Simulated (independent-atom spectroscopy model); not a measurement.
Calculated for a thin film: kinematic factor at the mean atomic weight, Rutherford cross section in the laboratory frame with L'Ecuyer screening, area = atoms × cross section. Energy loss, isotope splitting and nuclear resonances are left out, resolution is ideal, and atoms about as light as the ion give no peak. Conditions: 1 MeV ⁴He ions, scattering angle 170°.

**Question.** Every element of the compound shows at least one peak. Which elements are present, and in what ratio?

```
energy (keV)  relative intensity
         253                16.9
         362               100.0
         517                80.6
```

In this model the signal per atom, relative to the largest, is 0.210 for the peak at 253, 0.414 for the peak at 362, 1.00 for the peak at 517.

**Answer.** MgCO₃. Assignments: 253 C, 362 O, 517 Mg. Intensity over signal per atom gives C 16.9/0.210 ≈ 81, O 100.0/0.414 ≈ 240, Mg 80.6/1.00 ≈ 81, in the ratio 1 : 3 : 1.
